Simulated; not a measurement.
**MgO, settings compared**

The command:

```bash
dft run input.yaml --threads 1 --pin off --max-ram 2560MiB --backend cpu --events-out ev --progress --plain --runs-dir out
```

The input file (plane waves):

```yaml
crystal:
  lattice:
    - [0.0, 2.14176028, 2.14176028]
    - [2.14176028, 0.0, 2.14176028]
    - [2.14176028, 2.14176028, 0.0]
  atoms:
    - { symbol: Mg, position: [0.0, 0.0, 0.0] }
    - { symbol: O, position: [0.5, 0.5, 0.5] }
  symmetry: { tolerance: 0.0003 }
kpoints:
  mp_grid: { grid: [7, 7, 7], shift: [0, 0, 0] }
magnetization:
  spin_polarized: false
scf:
  occupations: { method: methfessel_paxton, width: 0.0138 }
hamiltonian:
  pseudopotentials: { kind: paw }
  xc: pbe
basis:
  ecutwfc: 420
output:
  forces: true
  stress: true
  eigenvalues: true
```

Origin of the cell: a database entry, scaled a little.

Output of this run (shortened):

```
Pseudopotentials: kind: paw
Pseudopotential: Mg, paw, valence charge 10, recommended cutoff 420 eV (normal), Mg.paw
Pseudopotential: O, paw, valence charge 6, recommended cutoff 420 eV (normal), O.paw
Functional definition: PBE
  exchange = pbe_x(kappa = kappa, mu = beta*pi^2/3)
  correlation = pbe_c(beta = beta)
Crystal: 2 atoms, lattice volume = 19.649 Å³
Basis set: ecut = 420 eV, 387 PW (Γ), exchange–correlation on 48×48×48 points (8 copies of the dense FFT grid, shifted against one another)
Bands: 12, of which v1, the nominal top of the filled ones, is band 8 counted from 1 (7 counted from 0)
Symmetry: 48 space group operations
Space group: Fm-3m (ITA 225), of the structure as read, at distance tolerance 8.1e-4 Å
k-points: 20 of 343
[… 4 lines left out …]
Initial density: superposition of atomic densities (neutral atoms: chi_scale 0, normalization atom), corrected by the library's trained network
Functional: x = pbe(κ = 0.804, μ = 0.219515), c = pbe(β = 0.066725)
SCF iter   1: F=—  HF=-2494.134570 eV  Δρ=7.81e-4  dr2=6.64e-5
SCF iter   2: F=—  HF=-2494.135066 eV  S|Δr|=    0.00e0  Δρ=3.35e-4  dr2=6.86e-6
SCF iter   3: F=—  HF=-2494.135089 eV  S|Δr|=    0.00e0  Δρ=1.74e-4  dr2=1.17e-6
SCF iter   4: F=—  HF=-2494.135105 eV  S|Δr|=    0.00e0  Δρ=3.18e-5  dr2=1.29e-7
SCF iter   5: F=-2494.135105 eV  HF=-2494.135105 eV  S|Δr|=    0.00e0  Δρ=1.17e-5  dr2=1.95e-8
SCF 1 converged in 5 iterations: F = -2494.135105 eV  dr2 = 1.95e-8
SCF converged after 5 iterations
Stability not checked: this state was not tested for a lower state beside it, because cold or Methfessel-Paxton smearing, or corrected tetrahedra, fill the levels in a way that the test cannot read (fill_not_monotonic; […]
Free energy (F): -2494.135105 eV
Harris-Foulkes:  -2494.135105 eV  (|F-HF|=1.71e-8)
Internal energy: -2494.135105 eV  (E = F + TS)
E sigma→0 (E₀):  -2494.135105 eV
Fermi energy:    9.658265 eV
--- Per-component energies (eV) ---
  E_band       = -302.899969
  E_kinetic    = 254.422574
  E_local      = -1634.042472  (includes V_loc(G=0)·N_el)
  E_nonlocal   = 142.719624
  E_hartree    = 565.637988
  E_xc         = -104.835614
  E_vxc        = -134.310441  (∫ρ·V_xc dr)
  E_paw        = -450.182428  (= ΣΔE_a)
  E_vpaw       = -62.964635  (= ΣTr[D̂ρ^β])
  E_aug_tail   = 0.002436  (compensation charges beyond the density's cutoff)
  E_ewald      = -1267.857215
  E_smearing   = -0.000000  (= −TS)
  Σ components = -2494.135105   (vs F -2494.135105, Δ=0.00e0)
--- Forces (eV/Å), atoms counted from 1 ---
  atom   1  Mg    -0.000000     0.000000    -0.000000
  atom   2  O      0.000000     0.000000    -0.000000
  max |Σ_I F_I| component: 0.0 eV/Å
--- Stress (GPa, compression-positive) ---
       -2.978024      -0.000000      -0.000000
        0.000000      -2.978024      -0.000000
       -0.000000       0.000000      -2.978024
  P = ⅓ Tr σ = -2.9780 GPa (-29.780 kbar)
```

The same input was run again with these changes:

1. `kpoints.mp_grid.grid` [7, 7, 7] → [2, 2, 2]
2. `scf.n_extra_bands` default → 2
3. `scf.occupations.method` methfessel_paxton → gaussian; `scf.occupations.width` 0.0138 → 0.05
4. `kpoints.KSPACING` default → 0.3; `scf.max_iter` default → 60

```json
{"run": "base", "end": "converged", "SCF iterations": "5", "P (GPa)": "-2.98", "max force component (eV/Å)": "0.000", "moment (μB)": "–", "ΔE(σ→0) (meV/atom)": "0"}
{"run": "1", "end": "converged", "SCF iterations": "6", "P (GPa)": "1.13", "max force component (eV/Å)": "0.000", "moment (μB)": "–", "ΔE(σ→0) (meV/atom)": "419.95"}
{"run": "2", "end": "converged", "SCF iterations": "5", "P (GPa)": "-2.98", "max force component (eV/Å)": "0.000", "moment (μB)": "–", "ΔE(σ→0) (meV/atom)": "0.00"}
{"run": "3", "end": "converged", "SCF iterations": "6", "P (GPa)": "-2.98", "max force component (eV/Å)": "0.000", "moment (μB)": "–", "ΔE(σ→0) (meV/atom)": "0.00"}
{"run": "4", "end": "input refused", "SCF iterations": "0", "P (GPa)": "–", "max force component (eV/Å)": "–", "moment (μB)": "–", "ΔE(σ→0) (meV/atom)": "–"}
```

Energies are compared only where functional, datasets, charge and starting cell are the same.

Not properties of the system: run 1 (too coarse or loose: `kpoints.mp_grid.grid` = [2, 2, 2]).

The base run took 0.62 s on 1 thread of Arm Neoverse V1 (shared host), peak memory 0.24 GiB, from the program's own first density.
